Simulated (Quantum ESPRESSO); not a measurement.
**BaCu2As2: band structure with PBE**

The system is BaCu2As2.

```
Ba As Cu
1.0
    -2.11659    2.11659    5.83341
     2.11659   -2.11659    5.83341
     2.11659    2.11659   -5.83341
Ba As Cu
1 2 2
Direct
  0.00000 0.00000 0.00000
  0.35686 0.35686 0.00000
  0.64314 0.64314 0.00000
  0.75000 0.25000 0.50000
  0.25000 0.75000 0.50000
```

The cell is a database's computed one.

```json
{"Program": "Quantum ESPRESSO 7.5", "Task": "band structure", "Functional": "PBE", "Potentials or basis": "SG15 PBE 1.2", "Cutoff": "952 eV", "Density cutoff": "3810 eV", "k mesh": "9 × 9 × 9", "Occupations": "fermi-dirac, width 0.05 eV", "Spin": "no spin polarisation", "Mixing beta": "0.5", "Most SCF iterations": "120", "SCF threshold": "1e-09 Ry"}
```

```yaml
Largest_force: 0.349 eV/Å
Band_gap_on_the_k_mesh: none (metal or under the smearing width)
```

Forces in eV/Å, atoms in the order of the input:
```
Ba   0.000  0.000  0.000
As   0.000  0.000  0.349
As   0.000  0.000 -0.349
Cu   0.000  0.000  0.000
Cu   0.000  0.000  0.000
```

Levels at the corners of the path, in eV from the Fermi level:
```tsv
point	band 26	band 27	band 28	band 29	band 30	band 31	band 32	band 33
Γ	-2.04	-2.04	0.59	0.66	0.66	1.87	1.91	2.57
X	-2.14	-2.06	-2.01	-1.49	-0.99	2.87	4.37	4.46
Y	-2.08	-2.01	-2.01	-1.56	-0.93	3.01	4.22	4.65
S	-2.24	-0.85	-0.82	0.26	0.66	1.83	2.09	2.62
Γ	-2.04	-2.04	0.59	0.66	0.66	1.87	1.91	2.57
Z	-1.81	-1.27	-0.70	0.34	0.79	0.79	1.56	4.02
S1	-2.24	-0.85	-0.82	0.26	0.66	1.83	2.09	2.62
N	-2.56	-0.73	-0.44	-0.04	0.01	1.82	3.02	3.15
P	-2.07	-2.07	-1.78	-1.78	-1.18	3.94	4.28	4.40
Y1	-2.08	-2.01	-2.01	-1.56	-0.93	3.01	4.22	4.65
Z	-1.81	-1.27	-0.70	0.34	0.79	0.79	1.56	4.02
X	-2.14	-2.06	-2.01	-1.49	-0.99	2.87	4.37	4.46
P	-2.07	-2.07	-1.78	-1.78	-1.18	3.94	4.28	4.40
```

Wall time 18 min on 2 MPI ranks on Arm Neoverse V2, on a shared host, peak memory 0.6 GiB a rank.

Caveat: some levels on the path didn't converge; spin-orbit coupling is left out, which moves the levels of the heavy elements.
